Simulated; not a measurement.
Runs of the program on RbAu. Symmetry: Pm-3m, No. 221, cubic system. Conventional cell: a = 4.098 Å, b = 4.098 Å, c = 4.098 Å, α = 90.00°, β = 90.00°, γ = 90.00°. Around Au (site symmetry m-3m) lie 8 Rb at 3.55 Å. Around Rb (site symmetry m-3m) lie 8 Au at 3.55 Å.

```csv
task,level,potentials or basis,k mesh,cutoff (eV),basis error allowed,gap on the mesh (eV),pressure (GPa),V0 of scaled cells (Å³/atom),B0 (GPa)
band structure,LDA,"all-electron LAPW, scalar-relativistic",7 × 7 × 7,131,0.001 eV/atom,-,-2.3,-,-
single point,PBE0,all-electron PAW datasets made for the crystal,6 × 6 × 6,270,-,0.86,-,-,-
band structure,r2SCAN,"all-electron LAPW, scalar-relativistic",7 × 7 × 7,131,0.001 eV/atom,-,0.0,-,-
band structure,PBEsol,"all-electron LAPW, scalar-relativistic",7 × 7 × 7,131,0.001 eV/atom,-,-0.8,-,-
equation of state,PBEsol,"all-electron LAPW, scalar-relativistic",7 × 7 × 7,-,0.001 eV/atom,-,-,32.52,16
single point,HSE06,all-electron PAW datasets made for the crystal,6 × 6 × 6,270,-,(b),-,-,-
equation of state,r2SCAN,"all-electron LAPW, scalar-relativistic",7 × 7 × 7,-,0.001 eV/atom,-,-,(a),16
```

Alike in all rows: no spin polarisation; cell as given; smearing fermi-dirac 0.05 eV.

Q: Estimate the missing entries.

A: (a) 34.36; (b) 0.31.

Caveats: spin-orbit coupling is left out, which moves the levels of the heavy elements (some runs).

A k mesh can miss the band edges, and the runs leave out spin-orbit coupling on Au, Rb.

Not every run made on this cell is shown here.

Wall times with 2 atoms in the input: PBEsol band structure, 14 s; LDA band structure, 17 s; r2SCAN band structure, 20 s; PBEsol equation of state, 59 s; r2SCAN equation of state, 76 s; PBE0 single point, 6.3 min; HSE06 single point, 6.6 min. They ran on one thread of Intel Xeon at 2.7 GHz. Each time covers all that its run computed. The hosts were shared, so the times are rough. The program was a development build.
